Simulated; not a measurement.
## Cs4TlSbCl12 — 37Cl nuclear quadrupole resonance

Cell: a computed structure from the Materials Project (it need not be an observed phase), taken as it stands.

Space group P4/mmm (No. 123); a = 7.6569, c = 10.6296 Å.

| site | Wyckoff | site symmetry | x | y | z |
| --- | --- | --- | --- | --- | --- |
| Cs | 4i | 2mm. | 0.5000 | 0.0000 | 0.7774 |
| Tl | 1a | 4/mmm | 0.0000 | 0.0000 | 0.0000 |
| Sb | 1d | 4/mmm | 0.5000 | 0.5000 | 0.5000 |
| Cl7 | 2g | 4mm | 0.0000 | 0.0000 | 0.7519 |
| Cl8 | 2h | 4mm | 0.5000 | 0.5000 | 0.2727 |
| Cl9 | 4k | m.2m | 0.7232 | 0.7232 | 0.5000 |
| Cl10 | 4j | m.2m | 0.2439 | 0.2439 | 0.0000 |

One atom of each set is listed.

Level of theory: DFT, PBE, plane waves and PAW, scalar-relativistic, 420 eV cutoff, Γ-centred 4×4×3 k-points, Fermi–Dirac smearing 0.02 eV.

37Cl: I = 3/2, Q = -63.93 mb (year-2017 value). Static lattice, zero field.

Q: At which frequencies do the 37Cl NQR lines lie?

A: For I = 3/2 there is one line, ν = (|C_Q|/2)(1 + η²/3)^½.

```json
{"site": "Cl7", "atoms": "2", "V_zz (10²¹ V/m²)": "13.49", "C_Q (MHz)": "-20.9", "η": "0.00", "line frequencies (MHz)": "10.4"}
{"site": "Cl8", "atoms": "2", "V_zz (10²¹ V/m²)": "24.9", "C_Q (MHz)": "-38.5", "η": "0.00", "line frequencies (MHz)": "19.3"}
{"site": "Cl9", "atoms": "4", "V_zz (10²¹ V/m²)": "24.8", "C_Q (MHz)": "-38.4", "η": "0.02", "line frequencies (MHz)": "19.2"}
{"site": "Cl10", "atoms": "4", "V_zz (10²¹ V/m²)": "12.39", "C_Q (MHz)": "-19.2", "η": "0.02", "line frequencies (MHz)": "9.58"}
```

Q: And for Cl-35 (I = 3/2, Q = -81.12 mb) on Cl8?

A: C_Q scales with Q to -48.9 MHz, with lines at 24.4 MHz.

An axis of threefold or higher order runs through Cl7 and Cl8, so V_zz lies along it and η is zero. At Cl9 V_zz points along its bond to Sb (within 1°). At Cl10 V_zz points along its bond to Tl (within 1°).

Without spin–orbit coupling the gradients at and beside Tl can be off by some per cent, at some sites by more.

The run behind this (18 atoms in its input) took 76 s (wall time) on one thread of Arm Neoverse V1. Command: `dft run input.yaml --threads 1 --pin off --max-ram 2560MiB --backend cpu --events-out ev --progress --plain --runs-dir out`. The host was shared with other jobs. The program was a development build.
